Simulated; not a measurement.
## AlGaP2 on a mismatched substrate

All numbers below come from DFT PBE, scalar-relativistic, plane waves, PAW. Settings: 420 eV cutoff, 8×8×6 k-mesh, Gaussian smearing of 0.02 eV, no spin polarisation.

The relaxed crystal:

```xyz
4
Lattice="3.8961 0.0000 0.0000 0.0000 3.8961 0.0000 0.0000 0.0000 5.5020" Properties=species:S:1:pos:R:3 pbc="T T T"
Al    1.9480    1.9480    2.7510
Ga    0.0000    0.0000    0.0000
P     0.0000    1.9480    1.3819
P     1.9480    0.0000    4.1201
```

The a-b plane is strained alike in both directions, as on a substrate, while c and the atoms relax within the symmetry that the strain leaves. Stress is positive in compression; energies are free energies at the smearing used, per atom.

| strain (%) | c (Å) | σ in plane (GPa) | ΔE (meV/atom) |
| --- | --- | --- | --- |
| -4.5 | 5.7222 | 6.81 | 37.95 |
| -3.0 | 5.6505 | 4.33 | 16.39 |
| -1.5 | 5.5776 | 2.07 | 3.99 |
| +0.0 | 5.5020 | 0.02 | 0.00 |
| +1.5 | 5.4275 | -1.86 | 3.67 |
| +3.0 | 5.3496 | -3.56 | 14.32 |
| +4.5 | 5.2695 | -5.09 | 31.29 |

Problem. Get the biaxial modulus twice, from the stresses and from the energies of the innermost pair.

Solution. From stress: M = −Δσ/Δε = (2.07 − (-1.86)) / 0.030 = 131 GPa. Two in-plane directions each store σε/2, so the energy density is Mε²: M = (mean ΔE)/(V ε²) = 3.83 meV / (20.879 Å³ × 0.015²) × 0.16022 GPa Å³/meV = 131 GPa. The two agree.

Problem. How well does Mε², with M from the stresses, predict the outermost points?

Solution. 34.6 meV predicted against 38.0 computed at -4.5 %; 34.6 meV predicted against 31.3 computed at +4.5 %. Compression costs more than stretching, the usual sign of bonds that stiffen as they shorten.

Problem. How does c respond, and up to what thickness can a film with 1 % or 2 % misfit stay coherent on a thick substrate?

Solution. c answers with ε_c = −0.91 ε. In an isotropic solid that ratio is 2ν/(1 − ν), so ν = r/(2 + r) = 0.31. A film of thickness h stores Mε²h per area, 13.1 mJ/m² per nm at 1 %. The Matthews–Blakeslee balance for pure edge misfit dislocations, h = b/(8πf(1 + ν)) × (ln(h/b) + 1), with b taken as the in-plane vector a = 3.90 Å, solved by iteration, gives 3.9 nm at f = 1 % and 1.3 nm at 2 %. This is an isotropic estimate in which the moduli cancel; the real Burgers vector, glide system, anisotropy and slow kinetics can shift it by a factor of a few, mostly upward.

Timing: 14 of the runs behind this (inputs of 4 atoms) needed 2.9 to 50 s of wall time each (median 20 s), on one thread of AMD EPYC 9R45 (Zen 5) or Intel Xeon Platinum 8488C (Sapphire Rapids). Of these: PBE single point, 2.9 s; PBE cell relaxation (6 runs), 31 to 50 s each. Launch command: `dft run input.yaml --threads 1 --pin off --max-ram 2560MiB --backend cpu --events-out ev --progress --plain --runs-dir out`. The times give a sense of scale, and aren't a controlled comparison. The hosts were shared, and the program was a development build.
